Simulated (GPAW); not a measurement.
Runs of GPAW 26.7.0 on Ni. It takes space group Fm-3m (No. 225, cubic). The conventional cell has a = 3.475 Å, b = 3.475 Å, c = 3.475 Å, α = 90.00°, β = 90.00°, γ = 90.00°. Around Ni (site symmetry m-3m) lie 12 Ni at 2.46 Å. 

```tsv
task	level	potentials or basis	cell	optimizer	fmax	max steps	convergence	ranks	gap on the mesh (eV)	pressure (GPa)	moment (μB)	relaxed volume (Å³/atom)
relaxation of cell and atoms	PBEsol	PAW data sets generated in the run's folder for this functional, pw	relaxed	BFGS	0.02 eV/Å	60	density=1e-05 forces=0.0001	-	none	0.2	0.63	10.51
relaxation of cell and atoms	PBEsol+D4	PAW data sets generated in the run's folder for this functional, pw	relaxed	BFGS	0.02 eV/Å	60	density=1e-05 forces=0.0001	-	none	0.0	0.63	10.36
relaxation of cell and atoms	PBEsol+D3	PAW data sets generated in the run's folder for this functional, pw	relaxed	BFGS	0.02 eV/Å	60	density=1e-05 forces=0.0001	-	none	0.1	0.63	(a)
relaxation of cell and atoms	PBEsol+D3(BJ)	PAW data sets generated in the run's folder for this functional, pw	relaxed	BFGS	0.02 eV/Å	60	density=1e-05 forces=0.0001	-	none	0.1	0.63	10.23
```

Alike in all rows: spin collinear, ferromagnetic start; k mesh 13 × 13 × 13; cutoff (eV) 600; smearing fermi-dirac 0.05 eV.

Task: Fill in the values left out.

Result: (a) 10.24.

Caveats: each step starts from the last one's moments, so a moment once lost doesn't come back; the stock nickel data set gives pressures a few GPa off other programs; the real-space grid changes only in steps as the cell moves; pairwise dispersion overbinds metals, which lowers pressure and volume (some runs).

A gap of «none» marks a metal or a gap under the smearing width.

Wall-clock times: PBEsol cell relaxation, 21 s; PBEsol+D3(BJ) cell relaxation, 33 s; PBEsol+D3 cell relaxation, 33 s; PBEsol+D4 cell relaxation, 34 s. They ran on one thread of AMD EPYC 9R45 (Zen 5). The times give a sense of scale, and aren't a controlled comparison. The hosts were shared, so the times are rough.
